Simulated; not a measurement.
Input, command and steps of a relaxation.

```yaml
crystal:
  lattice:
    - [4.6439181264, 2.6811673804, 7.92948848]
    - [-4.6439181264, 2.6811673804, 7.92948848]
    - [0.0, -5.3623347608, 7.92948848]
  atoms:
    - { symbol: "Y", position: [0.3548755, 0.3548755, 0.3548755] }
    - { symbol: "Y", position: [0.8548755, 0.8548755, 0.8548755] }
    - { symbol: "Y", position: [0.6451245, 0.6451245, 0.6451245] }
    - { symbol: "Y", position: [0.1451245, 0.1451245, 0.1451245] }
    - { symbol: S, position: [0.54070132, 0.95929868, 0.25] }
    - { symbol: S, position: [0.95929868, 0.25, 0.54070132] }
    - { symbol: S, position: [0.25, 0.54070132, 0.95929868] }
    - { symbol: S, position: [0.04070132, 0.75, 0.45929868] }
    - { symbol: S, position: [0.75, 0.45929868, 0.04070132] }
    - { symbol: S, position: [0.45929868, 0.04070132, 0.75] }
    - { symbol: O, position: [0.51272942, 0.11422561, 0.27387339] }
    - { symbol: O, position: [0.11422561, 0.27387339, 0.51272942] }
    - { symbol: O, position: [0.27387339, 0.51272942, 0.11422561] }
    - { symbol: O, position: [0.01272942, 0.77387339, 0.61422561] }
    - { symbol: O, position: [0.77387339, 0.61422561, 0.01272942] }
    - { symbol: O, position: [0.61422561, 0.01272942, 0.77387339] }
    - { symbol: O, position: [0.48727058, 0.88577439, 0.72612661] }
    - { symbol: O, position: [0.88577439, 0.72612661, 0.48727058] }
    - { symbol: O, position: [0.72612661, 0.48727058, 0.88577439] }
    - { symbol: O, position: [0.98727058, 0.22612661, 0.38577439] }
    - { symbol: O, position: [0.22612661, 0.38577439, 0.98727058] }
    - { symbol: O, position: [0.38577439, 0.98727058, 0.22612661] }
    - { symbol: O, position: [0.43258866, 0.19888409, 0.5938426] }
    - { symbol: O, position: [0.19888409, 0.5938426, 0.43258866] }
    - { symbol: O, position: [0.5938426, 0.43258866, 0.19888409] }
    - { symbol: O, position: [0.93258866, 0.0938426, 0.69888409] }
    - { symbol: O, position: [0.0938426, 0.69888409, 0.93258866] }
    - { symbol: O, position: [0.69888409, 0.93258866, 0.0938426] }
    - { symbol: O, position: [0.56741134, 0.80111591, 0.4061574] }
    - { symbol: O, position: [0.80111591, 0.4061574, 0.56741134] }
    - { symbol: O, position: [0.4061574, 0.56741134, 0.80111591] }
    - { symbol: O, position: [0.06741134, 0.9061574, 0.30111591] }
    - { symbol: O, position: [0.9061574, 0.30111591, 0.06741134] }
    - { symbol: O, position: [0.30111591, 0.06741134, 0.9061574] }
basis:
  ecutwfc: 420
kpoints:
  mp_grid: { grid: [3, 3, 3] }
hamiltonian:
  xc: pbe
  dispersion: d3bj
scf:
  occupations: { method: gaussian, width: 0.02 }
output:
  forces: true
  stress: true
  eigenvalues: true
  write_density: true
  write_potential: true
  elf: true
  volumetric_format: npy
relax:
  adjacent_minimum: "off"
  f_tol: 0.02
  max_steps: 70
  cell: { stress_tol: 0.1 }
```

```bash
dft run input.yaml --threads 8 --pin off --max-ram 16384MiB --backend cpu --events-out ev --progress --plain --runs-dir out
```

The calculation used DFT PBE+D3(BJ), scalar-relativistic, plane waves, PAW.

Of 11 frames 6 are shown, positions in Å and forces in eV/Å; the SCF threshold varies from step to step. Steps run on the plane waves of an earlier cell, with a Pulay correction in the pressure. The basis is chosen afresh for the last frame, the zero of the energies, and can be on the way; energy and pressure step there, also at an unchanged geometry.

```xyz
34
Lattice="4.6439 2.6812 7.9295 -4.6439 2.6812 7.9295 0.0000 -5.3623 7.9295" Properties=species:S:1:pos:R:3:forces:R:3 pbc="T T T" step=1 free_energy_over_end_meV_per_atom=3.47 pressure_GPa=-0.49
Y     0.0000    0.0000    8.4419    0.0000    0.0000    0.0000
Y     0.0000    0.0000   20.3362    0.0000    0.0000    0.0000
Y     0.0000    0.0000   15.3465    0.0000    0.0000    0.0000
Y     0.0000    0.0000    3.4523    0.0000    0.0000    0.0000
S    -1.9439    2.6812   13.8766   -0.0400    0.0000    0.0000
S     3.2939    0.3429   13.8766    0.0200    0.0350    0.0000
S    -1.3500   -3.0241   13.8766    0.0200   -0.0350    0.0000
S    -3.2939   -0.3429    9.9119   -0.0200   -0.0350    0.0000
S     1.3500    3.0241    9.9119   -0.0200    0.0350    0.0000
S     1.9439   -2.6812    9.9119    0.0400    0.0000    0.0000
O     1.8506    0.2124    7.1431   -0.3250    0.0300    0.2930
O    -0.7414   -1.7089    7.1431    0.1890    0.2660    0.2930
O    -1.1092    1.4965    7.1431    0.1360   -0.2960    0.2930
O    -3.5347   -1.1847   11.1079   -0.1360   -0.2960    0.2930
O     0.7414    3.6535   11.1079   -0.1890    0.2660    0.2930
O     2.7933   -2.4688   11.1079    0.3250    0.0300    0.2930
O    -1.8506   -0.2124   16.6454    0.3250   -0.0300   -0.2930
O     0.7414    1.7089   16.6454   -0.1890   -0.2660   -0.2930
O     1.1092   -1.4965   16.6454   -0.1360    0.2960   -0.2930
O     3.5347    1.1847   12.6806    0.1360    0.2960   -0.2930
O    -0.7414   -3.6535   12.6806    0.1890   -0.2660   -0.2930
O    -2.7933    2.4688   12.6806   -0.3250   -0.0300   -0.2930
O     1.0853   -1.4913    9.7161   -0.1580    0.3090   -0.0910
O    -1.8342   -0.1943    9.7161    0.3470   -0.0170   -0.0910
O     0.7489    1.6856    9.7161   -0.1880   -0.2920   -0.0910
O     3.8951   -0.9956   13.6809    0.1880   -0.2920   -0.0910
O    -2.8098   -2.8754   13.6809   -0.3470   -0.0170   -0.0910
O    -1.0853    3.8710   13.6809    0.1580    0.3090   -0.0910
O    -1.0853    1.4913   14.0723    0.1580   -0.3090    0.0910
O     1.8342    0.1943   14.0723   -0.3470    0.0170    0.0910
O    -0.7489   -1.6856   14.0723    0.1880    0.2920    0.0910
O    -3.8951    0.9956   10.1076   -0.1880    0.2920    0.0910
O     2.8098    2.8754   10.1076    0.3470    0.0170    0.0910
O     1.0853   -3.8710   10.1076   -0.1580   -0.3090    0.0910
34
Lattice="4.6212 2.6680 7.9012 -4.6212 2.6680 7.9012 0.0000 -5.3361 7.9012" Properties=species:S:1:pos:R:3:forces:R:3 pbc="T T T" step=3 free_energy_over_end_meV_per_atom=-0.37 pressure_GPa=0.18
Y     0.0000    0.0000    8.4555    0.0000    0.0000    0.0110
Y     0.0000    0.0000   20.3074    0.0000    0.0000    0.0110
Y     0.0000    0.0000   15.2482    0.0000    0.0000   -0.0110
Y     0.0000    0.0000    3.3963    0.0000    0.0000   -0.0110
S    -1.9789    2.6680   13.8271   -0.0550    0.0000    0.0000
S     3.3000    0.3797   13.8271    0.0270    0.0470    0.0000
S    -1.3211   -3.0478   13.8271    0.0270   -0.0470    0.0000
S    -3.3000   -0.3797    9.8765   -0.0270   -0.0470    0.0000
S     1.3211    3.0478    9.8765   -0.0270    0.0470    0.0000
S     1.9789   -2.6680    9.8765    0.0550    0.0000    0.0000
O     1.7932    0.2017    7.1269    0.0120    0.0230    0.0120
O    -0.7220   -1.6538    7.1269    0.0140   -0.0220    0.0120
O    -1.0713    1.4522    7.1269   -0.0260   -0.0010    0.0120
O    -3.5499   -1.2159   11.0775    0.0260   -0.0010    0.0120
O     0.7220    3.6823   11.0775   -0.0140   -0.0220    0.0120
O     2.8279   -2.4664   11.0775   -0.0120    0.0230    0.0120
O    -1.7932   -0.2017   16.5768   -0.0120   -0.0230   -0.0120
O     0.7220    1.6538   16.5768   -0.0140    0.0220   -0.0120
O     1.0713   -1.4522   16.5768    0.0260    0.0010   -0.0120
O     3.5499    1.2159   12.6261   -0.0260    0.0010   -0.0120
O    -0.7220   -3.6823   12.6261    0.0140    0.0220   -0.0120
O    -2.8279    2.4664   12.6261    0.0120   -0.0230   -0.0120
O     1.1186   -1.4739    9.6943   -0.0100    0.0950    0.0170
O    -1.8357   -0.2317    9.6943    0.0870   -0.0380    0.0170
O     0.7172    1.7057    9.6943   -0.0770   -0.0560    0.0170
O     3.9040   -0.9624   13.6449    0.0770   -0.0560    0.0170
O    -2.7854   -2.8998   13.6449   -0.0870   -0.0380    0.0170
O    -1.1186    3.8622   13.6449    0.0100    0.0950    0.0170
O    -1.1186    1.4739   14.0094    0.0100   -0.0950   -0.0170
O     1.8357    0.2317   14.0094   -0.0870    0.0380   -0.0170
O    -0.7172   -1.7057   14.0094    0.0770    0.0560   -0.0170
O    -3.9040    0.9624   10.0588   -0.0770    0.0560   -0.0170
O     2.7854    2.8998   10.0588    0.0870    0.0380   -0.0170
O     1.1186   -3.8622   10.0588   -0.0100   -0.0950   -0.0170
34
Lattice="4.6284 2.6722 7.8688 -4.6284 2.6722 7.8688 0.0000 -5.3445 7.8688" Properties=species:S:1:pos:R:3:forces:R:3 pbc="T T T" step=5 free_energy_over_end_meV_per_atom=-0.57 pressure_GPa=-0.03
Y     0.0000    0.0000    8.4403    0.0000    0.0000   -0.0220
Y     0.0000    0.0000   20.2436    0.0000    0.0000   -0.0220
Y     0.0000    0.0000   15.1662    0.0000    0.0000    0.0220
Y     0.0000    0.0000    3.3630    0.0000    0.0000    0.0220
S    -1.9895    2.6722   13.7705    0.0110    0.0000    0.0000
S     3.3090    0.3869   13.7705   -0.0060   -0.0100    0.0000
S    -1.3195   -3.0591   13.7705   -0.0060    0.0100    0.0000
S    -3.3090   -0.3869    9.8361    0.0060    0.0100    0.0000
S     1.3195    3.0591    9.8361    0.0060   -0.0100    0.0000
S     1.9895   -2.6722    9.8361   -0.0110    0.0000    0.0000
O     1.7915    0.1915    7.1049    0.0110    0.0000    0.0140
O    -0.7299   -1.6472    7.1049   -0.0050   -0.0090    0.0140
O    -1.0616    1.4557    7.1049   -0.0050    0.0090    0.0140
O    -3.5668   -1.2165   11.0393    0.0050    0.0090    0.0140
O     0.7299    3.6972   11.0393    0.0050   -0.0090    0.0140
O     2.8370   -2.4807   11.0393   -0.0110    0.0000    0.0140
O    -1.7915   -0.1915   16.5017   -0.0110    0.0000   -0.0140
O     0.7299    1.6472   16.5017    0.0050    0.0090   -0.0140
O     1.0616   -1.4557   16.5017    0.0050   -0.0090   -0.0140
O     3.5668    1.2165   12.5672   -0.0050   -0.0090   -0.0140
O    -0.7299   -3.6972   12.5672   -0.0050    0.0090   -0.0140
O    -2.8370    2.4807   12.5672    0.0110    0.0000   -0.0140
O     1.1300   -1.4721    9.6691    0.0170   -0.0160    0.0130
O    -1.8399   -0.2426    9.6691   -0.0230   -0.0070    0.0130
O     0.7099    1.7147    9.6691    0.0050    0.0230    0.0130
O     3.9185   -0.9575   13.6035   -0.0050    0.0230    0.0130
O    -2.7885   -2.9148   13.6035    0.0230   -0.0070    0.0130
O    -1.1300    3.8723   13.6035   -0.0170   -0.0160    0.0130
O    -1.1300    1.4721   13.9375   -0.0170    0.0160   -0.0130
O     1.8399    0.2426   13.9375    0.0230    0.0070   -0.0130
O    -0.7099   -1.7147   13.9375   -0.0050   -0.0230   -0.0130
O    -3.9185    0.9575   10.0030    0.0050   -0.0230   -0.0130
O     2.7885    2.9148   10.0030   -0.0230    0.0070   -0.0130
O     1.1300   -3.8723   10.0030    0.0170    0.0160   -0.0130
34
Lattice="4.6313 2.6739 7.8353 -4.6313 2.6739 7.8353 0.0000 -5.3477 7.8353" Properties=species:S:1:pos:R:3:forces:R:3 pbc="T T T" step=7 free_energy_over_end_meV_per_atom=-0.78 pressure_GPa=-0.01
Y     0.0000    0.0000    8.4117    0.0000    0.0000   -0.0010
Y     0.0000    0.0000   20.1647    0.0000    0.0000   -0.0010
Y     0.0000    0.0000   15.0942    0.0000    0.0000    0.0010
Y     0.0000    0.0000    3.3412    0.0000    0.0000    0.0010
S    -1.9861    2.6739   13.7118   -0.0110    0.0000    0.0000
S     3.3087    0.3830   13.7118    0.0060    0.0100    0.0000
S    -1.3226   -3.0569   13.7118    0.0060   -0.0100    0.0000
S    -3.3087   -0.3830    9.7941   -0.0060   -0.0100    0.0000
S     1.3226    3.0569    9.7941   -0.0060    0.0100    0.0000
S     1.9861   -2.6739    9.7941    0.0110    0.0000    0.0000
O     1.7978    0.1701    7.0835    0.0000    0.0010    0.0020
O    -0.7516   -1.6420    7.0835    0.0010    0.0000    0.0020
O    -1.0462    1.4719    7.0835   -0.0010   -0.0010    0.0020
O    -3.5851   -1.2019   11.0011    0.0010   -0.0010    0.0020
O     0.7516    3.7057   11.0011   -0.0010    0.0000    0.0020
O     2.8334   -2.5038   11.0011    0.0000    0.0010    0.0020
O    -1.7978   -0.1701   16.4224    0.0000   -0.0010   -0.0020
O     0.7516    1.6420   16.4224   -0.0010    0.0000   -0.0020
O     1.0462   -1.4719   16.4224    0.0010    0.0010   -0.0020
O     3.5851    1.2019   12.5048   -0.0010    0.0010   -0.0020
O    -0.7516   -3.7057   12.5048    0.0010    0.0000   -0.0020
O    -2.8334    2.5038   12.5048    0.0000   -0.0010   -0.0020
O     1.1276   -1.4710    9.6483   -0.0020    0.0020    0.0040
O    -1.8377   -0.2410    9.6483    0.0020    0.0010    0.0040
O     0.7101    1.7120    9.6483   -0.0010   -0.0020    0.0040
O     3.9212   -0.9619   13.5660    0.0010   -0.0020    0.0040
O    -2.7936   -2.9149   13.5660   -0.0020    0.0010    0.0040
O    -1.1276    3.8768   13.5660    0.0020    0.0020    0.0040
O    -1.1276    1.4710   13.8576    0.0020   -0.0020   -0.0040
O     1.8377    0.2410   13.8576   -0.0020   -0.0010   -0.0040
O    -0.7101   -1.7120   13.8576    0.0010    0.0020   -0.0040
O    -3.9212    0.9619    9.9399   -0.0010    0.0020   -0.0040
O     2.7936    2.9149    9.9399    0.0020   -0.0010   -0.0040
O     1.1276   -3.8768    9.9399   -0.0020   -0.0020   -0.0040
34
Lattice="4.6325 2.6746 7.7981 -4.6325 2.6746 7.7981 0.0000 -5.3492 7.7981" Properties=species:S:1:pos:R:3:forces:R:3 pbc="T T T" step=9 free_energy_over_end_meV_per_atom=-0.21 pressure_GPa=-0.04
Y     0.0000    0.0000    8.3856    0.0000    0.0000    0.0010
Y     0.0000    0.0000   20.0827    0.0000    0.0000    0.0010
Y     0.0000    0.0000   15.0086    0.0000    0.0000   -0.0010
Y     0.0000    0.0000    3.3115    0.0000    0.0000   -0.0010
S    -1.9873    2.6746   13.6466   -0.0090    0.0000    0.0000
S     3.3099    0.3838   13.6466    0.0040    0.0080    0.0000
S    -1.3226   -3.0584   13.6466    0.0040   -0.0080    0.0000
S    -3.3099   -0.3838    9.7476   -0.0040   -0.0080    0.0000
S     1.3226    3.0584    9.7476   -0.0040    0.0080    0.0000
S     1.9873   -2.6746    9.7476    0.0090    0.0000    0.0000
O     1.7983    0.1499    7.0585    0.0100    0.0010   -0.0150
O    -0.7693   -1.6323    7.0585   -0.0040   -0.0090   -0.0150
O    -1.0289    1.4824    7.0585   -0.0060    0.0080   -0.0150
O    -3.6036   -1.1922   10.9576    0.0060    0.0080   -0.0150
O     0.7693    3.7169   10.9576    0.0040   -0.0090   -0.0150
O     2.8343   -2.5247   10.9576   -0.0100    0.0010   -0.0150
O    -1.7983   -0.1499   16.3357   -0.0100   -0.0010    0.0150
O     0.7693    1.6323   16.3357    0.0040    0.0090    0.0150
O     1.0289   -1.4824   16.3357    0.0060   -0.0080    0.0150
O     3.6036    1.1922   12.4366   -0.0060   -0.0080    0.0150
O    -0.7693   -3.7169   12.4366   -0.0040    0.0090    0.0150
O    -2.8343    2.5247   12.4366    0.0100   -0.0010    0.0150
O     1.1293   -1.4686    9.6227    0.0030   -0.0220    0.0060
O    -1.8365   -0.2437    9.6227   -0.0210    0.0080    0.0060
O     0.7072    1.7123    9.6227    0.0180    0.0140    0.0060
O     3.9253   -0.9623   13.5217   -0.0180    0.0140    0.0060
O    -2.7961   -2.9183   13.5217    0.0210    0.0080    0.0060
O    -1.1293    3.8806   13.5217   -0.0030   -0.0220    0.0060
O    -1.1293    1.4686   13.7715   -0.0030    0.0220   -0.0060
O     1.8365    0.2437   13.7715    0.0210   -0.0080   -0.0060
O    -0.7072   -1.7123   13.7715   -0.0180   -0.0140   -0.0060
O    -3.9253    0.9623    9.8725    0.0180   -0.0140   -0.0060
O     2.7961    2.9183    9.8725   -0.0210   -0.0080   -0.0060
O     1.1293   -3.8806    9.8725    0.0030    0.0220   -0.0060
34
Lattice="4.6325 2.6746 7.7982 -4.6325 2.6746 7.7982 0.0000 -5.3492 7.7982" Properties=species:S:1:pos:R:3:forces:R:3 pbc="T T T" step=11 free_energy_over_end_meV_per_atom=0.00 pressure_GPa=0.00
Y     0.0000    0.0000    8.3852    0.0000    0.0000    0.0020
Y     0.0000    0.0000   20.0826    0.0000    0.0000    0.0020
Y     0.0000    0.0000   15.0095    0.0000    0.0000   -0.0020
Y     0.0000    0.0000    3.3122    0.0000    0.0000   -0.0020
S    -1.9870    2.6746   13.6469   -0.0040    0.0000    0.0000
S     3.3098    0.3835   13.6469    0.0020    0.0030    0.0000
S    -1.3228   -3.0581   13.6469    0.0020   -0.0030    0.0000
S    -3.3098   -0.3835    9.7478   -0.0020   -0.0030    0.0000
S     1.3228    3.0581    9.7478   -0.0020    0.0030    0.0000
S     1.9870   -2.6746    9.7478    0.0040    0.0000    0.0000
O     1.7988    0.1506    7.0582   -0.0030    0.0010    0.0020
O    -0.7690   -1.6331    7.0582    0.0030    0.0020    0.0020
O    -1.0298    1.4825    7.0582    0.0000   -0.0030    0.0020
O    -3.6027   -1.1921   10.9574    0.0000   -0.0030    0.0020
O     0.7690    3.7161   10.9574   -0.0030    0.0020    0.0020
O     2.8338   -2.5240   10.9574    0.0030    0.0010    0.0020
O    -1.7988   -0.1506   16.3365    0.0030   -0.0010   -0.0020
O     0.7690    1.6331   16.3365   -0.0030   -0.0020   -0.0020
O     1.0298   -1.4825   16.3365    0.0000    0.0030   -0.0020
O     3.6027    1.1921   12.4374    0.0000    0.0030   -0.0020
O    -0.7690   -3.7161   12.4374    0.0030   -0.0020   -0.0020
O    -2.8338    2.5240   12.4374   -0.0030   -0.0010   -0.0020
O     1.1287   -1.4693    9.6223   -0.0060    0.0000    0.0010
O    -1.8368   -0.2428    9.6223    0.0030    0.0050    0.0010
O     0.7081    1.7121    9.6223    0.0030   -0.0050    0.0010
O     3.9244   -0.9625   13.5215   -0.0030   -0.0050    0.0010
O    -2.7957   -2.9174   13.5215   -0.0030    0.0050    0.0010
O    -1.1287    3.8799   13.5215    0.0060    0.0000    0.0010
O    -1.1287    1.4693   13.7724    0.0060    0.0000   -0.0010
O     1.8368    0.2428   13.7724   -0.0030   -0.0050   -0.0010
O    -0.7081   -1.7121   13.7724   -0.0030    0.0050   -0.0010
O    -3.9244    0.9625    9.8733    0.0030    0.0050   -0.0010
O     2.7957    2.9174    9.8733    0.0030   -0.0050   -0.0010
O     1.1287   -3.8799    9.8733   -0.0060    0.0000   -0.0010
```

The run took 96 s on 8 threads of Arm Neoverse V1, on a shared host, peak memory 2.8 GiB.